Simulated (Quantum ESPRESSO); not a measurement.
# EuMn2P2 (P-3m1) in Quantum ESPRESSO: reference runs

How does EuMn2P2 come out in PBEsol? The cell is run as given.

Program: Quantum ESPRESSO 7.5. These are calculated values, not measurements. Logs are shortened: lines on timing, memory, paths and dates and some standing lists are left out, and cuts for length are marked.

**The experiment to reproduce.**

From “Magnetic phase crossover in strongly correlated EuMn2P2”, 2022, arxiv:2209.01707, for a bulk crystal of EuMn2P2: band gap 0.2 eV (from transport).

How close the calculation comes is told below.

## 1. Starting point

It takes space group P-3m1 (No. 164, trigonal). The conventional cell has a = 4.143 Å, b = 4.143 Å, c = 7.034 Å, α = 90.00°, β = 90.00°, γ = 120.00°. Around Eu (site symmetry -3m) lie 6 P at 3.01 Å. Mn (site symmetry 3m) has 4 P at 2.53 to 2.54 Å as nearest neighbours. Around P (site symmetry 3m) lie 4 Mn at 2.53 to 2.54 Å.

## 2. Single point, PBEsol, collinear spin, ferromagnetic start

pw.in

```
&CONTROL
  calculation = 'scf'
  prefix = 'pwscf'
  outdir = './tmp'
  pseudo_dir = './pseudo'
  tprnfor = .true.
  tstress = .true.
  disk_io = 'low'
/
&SYSTEM
  ibrav = 0
  celldm(1) = 8
  nat = 5
  ntyp = 3
  ecutwfc = 65
  ecutrho = 780
  nbnd = 42
  input_dft = 'pbesol'
  occupations = 'smearing'
  smearing = 'fd'
  degauss = 0.00367493
  nspin = 2
  starting_magnetization(1) = 0.4118
  starting_magnetization(2) = 0.2667
  starting_magnetization(3) = 0
/
&ELECTRONS
  conv_thr = 1d-09
  electron_maxstep = 120
  mixing_beta = 0.3
/
ATOMIC_SPECIES
Eu   151.9640 Eu.paw.z_17.atompaw.wentzcovitch.v1.2.upf
Mn    54.9380 mn_pbe_v1.5.uspp.F.UPF
P     30.9738 P.pbe-n-rrkjus_psl.1.0.0.UPF
CELL_PARAMETERS alat
  0.9786419167906   0.0000000000000   0.0000000000000
 -0.4893209583953   0.8475287611539   0.0000000000000
  0.0000000000000   0.0000000000000   1.6615416950772
ATOMIC_POSITIONS crystal
Eu     0.0000000000    0.0000000000    0.0000000000
Mn     0.6666666667    0.3333333333    0.3800000000
Mn     0.3333333333    0.6666666667    0.6200000000
P      0.6666666667    0.3333333333    0.7400000000
P      0.3333333333    0.6666666667    0.2600000000
K_POINTS automatic
8 8 4 0 0 0
```

pp_density.in

```
&INPUTPP
  prefix = 'pwscf'
  outdir = './tmp'
  filplot = 'density.dat'
  plot_num = 0
/
&PLOT
  nfile = 1
  filepp(1) = 'density.dat'
  iflag = 3
  output_format = 6
  fileout = 'density.cube'
/
```

pp_potential.in

```
&INPUTPP
  prefix = 'pwscf'
  outdir = './tmp'
  filplot = 'potential.dat'
  plot_num = 11
/
&PLOT
  nfile = 1
  filepp(1) = 'potential.dat'
  iflag = 3
  output_format = 6
  fileout = 'potential.cube'
/
```

pp_spin.in

```
&INPUTPP
  prefix = 'pwscf'
  outdir = './tmp'
  filplot = 'spin.dat'
  plot_num = 6
/
&PLOT
  nfile = 1
  filepp(1) = 'spin.dat'
  iflag = 3
  output_format = 6
  fileout = 'spin.cube'
/
```

Potentials or basis: SSSP 1.3 efficiency PBE.

Launch:

```console
$ OMP_NUM_THREADS=1 mpirun -n 2 pw.x -nk 2 -in pw.in > pw.out
$ OMP_NUM_THREADS=1 mpirun -n 1 pp.x -in pp_density.in > pp_density.out
$ OMP_NUM_THREADS=1 mpirun -n 1 pp.x -in pp_potential.in > pp_potential.out
$ OMP_NUM_THREADS=1 mpirun -n 1 pp.x -in pp_spin.in > pp_spin.out
```

pw.out:

```text
This program is part of the open-source Quantum ESPRESSO suite
     for quantum simulation of materials; please cite
         "P. Giannozzi et al., J. Phys.:Condens. Matter 21 395502 (2009);
         "P. Giannozzi et al., J. Phys.:Condens. Matter 29 465901 (2017);
         "P. Giannozzi et al., J. Chem. Phys. 152 154105 (2020);
     in publications or presentations arising from this work. More details at

     file Eu.paw.z_17.atompaw.wentzcovitch.v1.2.upf: wavefunction(s)  6S 0P 5D 0D 4F 0F renormalized

     IMPORTANT: XC functional enforced from input :
     Exchange-correlation= PBESOL
                           (   1   4  10   8   0   0   0)
     Any further DFT definition will be discarded
     Please, verify this is what you really want

     Message from routine setup:
     using ibrav=0 with symmetry is DISCOURAGED, use correct ibrav instead

     K-points division:     npool     =       2
     Subspace diagonalization in iterative solution of the eigenvalue problem:
     a serial algorithm will be used

     G-vector sticks info
     --------------------
     sticks:   dense  smooth     PW     G-vecs:    dense   smooth      PW
     Sum        3295    1099    313               259781    49863    7633

     Using Slab Decomposition

     bravais-lattice index     =            0
     lattice parameter (alat)  =       8.0000  a.u.
     unit-cell volume          =     705.6014 (a.u.)^3
     number of atoms/cell      =            5
     number of atomic types    =            3
     number of electrons       =        57.00
     number of Kohn-Sham states=           42
     kinetic-energy cutoff     =      65.0000  Ry
     charge density cutoff     =     780.0000  Ry
     scf convergence threshold =      1.0E-09
     mixing beta               =       0.3000
     number of iterations used =            8  plain     mixing
     Exchange-correlation= PBESOL
                           (   1   4  10   8   0   0   0)

     celldm(1)=   8.000000  celldm(2)=   0.000000  celldm(3)=   0.000000
     celldm(4)=   0.000000  celldm(5)=   0.000000  celldm(6)=   0.000000

     crystal axes: (cart. coord. in units of alat)
               a(1) = (   0.978642   0.000000   0.000000 )
               a(2) = (  -0.489321   0.847529   0.000000 )
               a(3) = (   0.000000   0.000000   1.661542 )

     reciprocal axes: (cart. coord. in units 2 pi/alat)
               b(1) = (  1.021824  0.589950 -0.000000 )
               b(2) = (  0.000000  1.179901  0.000000 )
               b(3) = (  0.000000 -0.000000  0.601851 )

     PseudoPot. # 1 for Eu read from file:
     Eu.paw.z_17.atompaw.wentzcovitch.v1.2.upf
     Pseudo is Projector augmented-wave + core cor, Zval = 17.0
     Generated using ATOMPAW code
     Shape of augmentation charge: BESSEL
     Using radial grid of 1109 points,  8 beta functions with:
                l(1) =   0
                l(2) =   0
                l(3) =   1
                l(4) =   1
                l(5) =   2
                l(6) =   2
                l(7) =   3
                l(8) =   3
     Q(r) pseudized with 0 coefficients

     PseudoPot. # 2 for Mn read from file:
     mn_pbe_v1.5.uspp.F.UPF
     Pseudo is Ultrasoft + core correction, Zval = 15.0
     Generated by new atomic code, or converted to UPF format
     Using radial grid of  859 points,  6 beta functions with:
                l(1) =   0
                l(2) =   0
                l(3) =   1
                l(4) =   1
                l(5) =   2
                l(6) =   2
     Q(r) pseudized with  8 coefficients,  rinner =    0.950   0.950   0.950
                                                       0.950   0.950

     PseudoPot. # 3 for P  read from file:
     P.pbe-n-rrkjus_psl.1.0.0.UPF
     Pseudo is Ultrasoft + core correction, Zval =  5.0
     Generated using "atomic" code by A. Dal Corso  v.5.1
     Using radial grid of 1147 points,  6 beta functions with:
                l(1) =   0
                l(2) =   0
                l(3) =   1
                l(4) =   1
                l(5) =   2
                l(6) =   2
     Q(r) pseudized with 0 coefficients

     atomic species   valence    mass     pseudopotential
     Eu               17.00   151.96400     Eu( 1.00)
     Mn               15.00    54.93800     Mn( 1.00)
     P                 5.00    30.97380     P ( 1.00)

     Starting magnetic structure
     atomic species   magnetization
     Eu              0.412
     Mn              0.267
     P               0.000

     12 Sym. Ops., with inversion, found

   Cartesian axes

     site n.     atom                  positions (alat units)
         1        Eu     tau(   1) = (   0.0000000   0.0000000   0.0000000  )
         2        Mn     tau(   2) = (   0.4893210   0.2825096   0.6313858  )
         3        Mn     tau(   3) = (  -0.0000000   0.5650192   1.0301559  )
         4        P      tau(   4) = (   0.4893210   0.2825096   1.2295409  )
         5        P      tau(   5) = (  -0.0000000   0.5650192   0.4320008  )

     number of k points=    35  Fermi-Dirac smearing, width (Ry)=  0.0037
                       cart. coord. in units 2pi/alat
        k(    1) = (   0.0000000   0.0000000   0.0000000), wk =   0.0039062
        k(    2) = (   0.0000000   0.0000000   0.1504627), wk =   0.0078125
        k(    3) = (   0.0000000   0.0000000  -0.3009253), wk =   0.0039062
        k(    4) = (   0.0000000   0.1474876   0.0000000), wk =   0.0234375
        k(    5) = (   0.0000000   0.1474876   0.1504627), wk =   0.0234375
        k(    6) = (   0.0000000   0.1474876  -0.3009253), wk =   0.0234375
[... 27 lines left out ...]
        k(   34) = (  -0.1277280   0.3687191  -0.1504627), wk =   0.0468750
        k(   35) = (  -0.1277280   0.5162067  -0.1504627), wk =   0.0468750

     Dense  grid:   259781 G-vectors     FFT dimensions: (  72,  72, 120)

     Smooth grid:    49863 G-vectors     FFT dimensions: (  45,  45,  72)

     Check: negative core charge=   -0.000007
     Generating pointlists ...
     new r_m :   0.2934 (alat units)  2.3471 (a.u.) for type    1
     new r_m :   0.2467 (alat units)  1.9739 (a.u.) for type    2
     new r_m :   0.2467 (alat units)  1.9739 (a.u.) for type    3

     Initial potential from superposition of free atoms

     starting charge      55.9948, renormalised to      57.0000
     Starting wfcs are   66 randomized atomic wfcs
     Checking if some PAW data can be deallocated...

     Self-consistent Calculation

     iteration #  1     ecut=    65.00 Ry     beta= 0.30
     Davidson diagonalization with overlap
     ethr =  1.00E-02,  avg # of iterations =  2.5

     total energy              =   -1084.75938279 Ry
     estimated scf accuracy    <       1.31056840 Ry

     total magnetization       =    14.69 Bohr mag/cell
     absolute magnetization    =    14.96 Bohr mag/cell
[... 65 lines left out ...]
     total energy              =   -1085.18159858 Ry
     estimated scf accuracy    <       0.00012953 Ry

     total magnetization       =    14.05 Bohr mag/cell
     absolute magnetization    =    14.51 Bohr mag/cell

     iteration #  9     ecut=    65.00 Ry     beta= 0.30
     Davidson diagonalization with overlap
     c_bands:  1 eigenvalues not converged
     ethr =  2.27E-07,  avg # of iterations =  5.5

     total energy              =   -1085.18164040 Ry
     estimated scf accuracy    <       0.00053336 Ry

     total magnetization       =    13.99 Bohr mag/cell
     absolute magnetization    =    14.46 Bohr mag/cell

     iteration # 10     ecut=    65.00 Ry     beta= 0.30
     Davidson diagonalization with overlap
     ethr =  2.27E-07,  avg # of iterations =  2.3
[... 84 lines left out ...]
     total magnetization       =    13.86 Bohr mag/cell
     absolute magnetization    =    14.35 Bohr mag/cell

     iteration # 19     ecut=    65.00 Ry     beta= 0.30
     Davidson diagonalization with overlap
     ethr =  4.83E-12,  avg # of iterations =  5.1

     Magnetic moment per site  (integrated on atomic sphere of radius R)
     atom   1 (R=0.293)  charge= 14.6538  magn=  6.6004
     atom   2 (R=0.247)  charge= 13.1812  magn=  3.3192
     atom   3 (R=0.247)  charge= 13.1812  magn=  3.3192
     atom   4 (R=0.247)  charge=  3.2254  magn= -0.0974
     atom   5 (R=0.247)  charge=  3.2254  magn= -0.0974

     End of self-consistent calculation

 ------ SPIN UP ------------

          k = 0.0000 0.0000 0.0000 (  6221 PWs)   bands (ev):

   -70.7405 -70.7317 -39.5471 -39.5471 -39.5186 -39.5186 -39.4478 -39.4204
   -31.2088  -9.9847  -9.8241  -9.8241  -1.0151   0.1604   5.1477   6.4091
     6.4091   6.5716   6.5716   6.5774   7.6283   7.6283   8.2419   8.4543
     8.4543   9.4695   9.6447   9.6447   9.7911   9.8188   9.8188   9.8387
     9.9444   9.9444  11.3894  11.4629  11.6002  11.6002  12.1744  12.5815
    12.5815  13.0950

          k = 0.0000 0.0000 0.1505 (  6190 PWs)   bands (ev):
[... 109 lines left out ...]
   -70.7375 -70.7346 -39.5505 -39.5448 -39.5300 -39.5159 -39.4350 -39.4265
   -31.1986 -10.0603  -9.9250  -9.8761   0.0016   0.3277   5.0571   5.5542
     6.4955   6.7166   7.0478   7.1536   7.4588   7.6870   7.8013   8.0165
     8.3893   8.5840   8.6294   8.6677   9.2111   9.7238   9.7462   9.7491
     9.7908   9.8290   9.8343  10.1251  10.5689  11.8427  13.3538  14.0493
    14.5309  14.6672

          k = 0.0000-0.5900-0.3009 (  6232 PWs)   bands (ev):

   -70.7375 -70.7346 -39.5504 -39.5448 -39.5300 -39.5159 -39.4349 -39.4266
   -31.1986 -10.0601  -9.9251  -9.8761  -0.0588   0.4054   4.9256   5.5685
     6.5928   6.8227   6.9600   7.0573   7.4326   7.7358   7.8550   7.9480
     8.4260   8.5421   8.5625   8.6725   9.4050   9.6854   9.7371   9.7412
     9.7906   9.8257   9.8316  10.5784  10.8859  11.4014  13.3048  13.3200
    14.0542  14.7080

          k = 0.1277 0.2212 0.0000 (  6212 PWs)   bands (ev):

   -70.7396 -70.7326 -39.5487 -39.5464 -39.5230 -39.5174 -39.4434 -39.4219
   -31.2048  -9.9614  -9.9160  -9.8488  -0.6482   0.2082   5.5372   6.0799
     6.2724   6.4952   6.6707   6.7607   7.5442   7.6566   8.0312   8.3292
     8.3438   8.8897   9.3817   9.5545   9.6191   9.7071   9.7738   9.8030
     9.8156   9.9327  10.0904  10.3881  11.0606  12.0007  12.9477  13.0152
    13.4745  14.5188
[... 165 lines left out ...]
   -70.7375 -70.7346 -39.5511 -39.5436 -39.5309 -39.5157 -39.4350 -39.4265
   -31.1986 -10.0414  -9.9253  -9.8957   0.0669   0.2468   5.2130   5.6906
     6.4077   6.6400   6.9463   7.1391   7.4279   7.7155   7.8048   7.9837
     8.2556   8.4364   8.6779   8.8375   9.2229   9.7191   9.7507   9.7640
     9.7951   9.8279   9.8357  10.0178  10.3397  12.3353  13.2445  13.9776
    14.6794  14.8805

 ------ SPIN DOWN ----------

          k = 0.0000 0.0000 0.0000 (  6221 PWs)   bands (ev):

   -66.9616 -66.9516 -35.8960 -35.8639 -35.7887 -35.7887 -35.7549 -35.7549
   -28.2477  -7.8449  -7.5968  -7.5968  -0.8995   0.2636   5.5598   7.6935
     7.6935   7.8708   7.8708   7.9792  10.0682  10.0682  11.2921  11.4328
    11.4328  12.0121  12.2089  12.3026  12.3026  12.7429  12.7429  12.8427
    13.4569  13.4569  14.2835  14.3519  14.3519  14.4458  14.5064  14.6532
    14.6532  14.9092

          k = 0.0000 0.0000 0.1505 (  6190 PWs)   bands (ev):
[... 109 lines left out ...]
   -66.9582 -66.9549 -35.8889 -35.8793 -35.7928 -35.7781 -35.7606 -35.7518
   -28.2340  -7.9203  -7.7477  -7.6648   0.0345   0.3864   5.5827   6.1220
     7.5291   7.6272   7.6395   8.0121   9.6670  10.1275  10.2719  10.7603
    11.2911  11.3308  11.5118  11.6417  11.7885  12.6045  13.5195  13.9407
    14.1979  14.3152  14.3351  14.3368  14.4794  14.5294  14.7885  15.3449
    15.6269  15.8850

          k = 0.0000-0.5900-0.3009 (  6232 PWs)   bands (ev):

   -66.9582 -66.9549 -35.8889 -35.8793 -35.7928 -35.7781 -35.7606 -35.7518
   -28.2340  -7.9199  -7.7480  -7.6648  -0.0293   0.4648   5.5080   6.0701
     7.4453   7.6660   7.8562   7.9698  10.0476  10.0727  10.0906  10.6544
    11.2579  11.2980  11.6612  11.6976  11.8780  12.7532  13.1516  13.9261
    14.2006  14.3092  14.3693  14.3837  14.4321  14.5019  14.5842  15.0906
    15.0991  16.0002

          k = 0.1277 0.2212 0.0000 (  6212 PWs)   bands (ev):

   -66.9606 -66.9525 -35.8942 -35.8692 -35.7906 -35.7844 -35.7570 -35.7535
   -28.2423  -7.8074  -7.7242  -7.6295  -0.5380   0.2771   6.0286   7.0060
     7.1791   7.6579   7.7346   7.9267  10.0652  10.0670  10.5921  11.2832
    11.3483  11.4504  11.6910  12.3228  12.3561  12.7708  13.0538  13.7729
    13.8319  13.9419  14.1438  14.2439  14.3775  14.4247  14.5199  14.8274
    14.8727  15.2826
[... 165 lines left out ...]
   -66.9582 -66.9549 -35.8890 -35.8793 -35.7936 -35.7766 -35.7617 -35.7515
   -28.2340  -7.8944  -7.7484  -7.6922   0.1112   0.2966   5.7756   6.2778
     7.2622   7.4797   7.6223   7.8577   9.7601  10.0980  10.3058  10.7682
    11.3259  11.4042  11.5038  11.6742  11.8283  12.6071  13.6815  13.8175
    14.1599  14.2930  14.3010  14.3788  14.4724  14.5899  14.7277  15.2056
    15.7576  16.0010

     the Fermi energy is    10.1441 ev

!    total energy              =   -1085.18183033 Ry
     estimated scf accuracy    <          5.9E-10 Ry
     smearing contrib. (-TS)   =      -0.00522743 Ry
     internal energy E=F+TS    =   -1085.17660290 Ry

     The total energy is F=E-TS. E is the sum of the following terms:
     one-electron contribution =    -369.45279276 Ry
     hartree contribution      =     210.77046805 Ry
     xc contribution           =     -82.21345451 Ry
     ewald contribution        =    -394.57904201 Ry
     one-center paw contrib.   =    -449.70178167 Ry

     total magnetization       =    13.86 Bohr mag/cell
     absolute magnetization    =    14.35 Bohr mag/cell

     convergence has been achieved in  19 iterations

     Forces acting on atoms (cartesian axes, Ry/au):

     atom    1 type  1   force =     0.00000000    0.00000000    0.00000000
     atom    2 type  2   force =     0.00000000   -0.00000000    0.00625476
     atom    3 type  2   force =    -0.00000000   -0.00000000   -0.00625476
     atom    4 type  3   force =    -0.00000000    0.00000000   -0.03590270
     atom    5 type  3   force =     0.00000000   -0.00000000    0.03590270

     Total force =     0.051539     Total SCF correction =     0.000002

     Computing stress (Cartesian axis) and pressure

          total   stress  (Ry/bohr**3)                   (kbar)     P=     -119.95
  -0.00079950  -0.00000000  -0.00000000         -117.61       -0.00       -0.00
   0.00000000  -0.00079950  -0.00000000            0.00     -117.61       -0.00
  -0.00000000  -0.00000000  -0.00084717           -0.00       -0.00     -124.62

=------------------------------------------------------------------------------=
   JOB DONE.
=------------------------------------------------------------------------------=
```

Run time: 6.6 min. Hardware: 2 MPI ranks of Intel Xeon 6975P-C (Granite Rapids), shared host; peak memory 3 GiB.

What came out:

| Item | Value |
| --- | --- |
| Free energy | -14764.6510 eV |
| Pressure | -12.0 GPa |
| Largest force | 0.923 eV/Å |
| Band gap on the k mesh | none (metal or under the smearing width) |
| Net moment | 13.86 μB per cell |
| Absolute moment | 14.35 μB per cell |
| Site moments | Eu +6.60; Mn +3.32; P -0.10 μB |
| Valence electrons inside the program's atomic spheres | Eu 14.65; Mn 13.18; P 3.23 |

Forces in eV/Å, atoms in the order of the input:
```
Eu   0.000  0.000  0.000
Mn   0.000  0.000  0.161
Mn   0.000  0.000 -0.161
P    0.000  0.000 -0.923
P    0.000  0.000  0.923
```

Stress tensor (GPa, compression positive):
```
-11.76   0.00   0.00
  0.00 -11.76   0.00
  0.00   0.00 -12.46
```

Levels at points of the mesh, in eV from the Fermi level:
Spin up:
```csv
k point,band 32,band 33,band 34,band 35,band 36,band 37,band 38,band 39
"(0.00, 0.00, 0.00)",-0.31,-0.20,-0.20,1.25,1.32,1.46,1.46,2.03
"(0.00, 0.00, -0.50)",-0.31,-0.27,-0.11,-0.11,0.93,0.93,2.11,2.56
"(0.00, -0.50, 0.00)",-0.35,-0.35,-0.32,-0.18,-0.17,-0.01,1.86,3.78
"(0.00, -0.50, -0.50)",-0.40,-0.35,-0.32,-0.31,0.43,0.74,1.26,3.16
```
Spin down:
| k point | band 20 | band 21 | band 22 | band 23 | band 24 | band 25 |
| --- | --- | --- | --- | --- | --- | --- |
| (0.00, 0.00, 0.00) | -2.16 | -0.08 | -0.08 | 1.15 | 1.29 | 1.29 |
| (0.00, 0.00, -0.50) | -2.08 | 0.17 | 0.17 | 0.95 | 0.95 | 1.24 |
| (0.00, -0.50, 0.00) | -2.10 | -0.64 | 0.02 | 0.15 | 0.84 | 0.89 |
| (0.00, -0.50, -0.50) | -2.17 | -0.10 | -0.07 | -0.05 | 0.51 | 1.11 |

Caveat: the potentials were made for another functional, which shifts forces and pressure; spin-orbit coupling is left out, which moves the levels of the heavy elements; without U or exact exchange the f levels are misplaced, which can close gaps and shift moments and volumes; only a ferromagnetic start was run, and an antiferromagnetic order may lie lower in energy. The state reached can hang on the start; a lower one may exist.

## 3. Against experiment

Step 2. Against the measured gap of EuMn2P2, 0.2 eV (from transport; “Magnetic phase crossover in strongly correlated EuMn2P2”, 2022, arxiv:2209.01707), the calculated 0.00 eV is off by -0.20 eV. Spin-orbit coupling on Eu is left out. The value is that of PBEsol on a finite k mesh, which can miss the band edges, without temperature or zero-point motion. Semilocal functionals fall short of measured gaps as a rule. The run's magnetic order (collinear spin, ferromagnetic start) needn't be the measured crystal's.
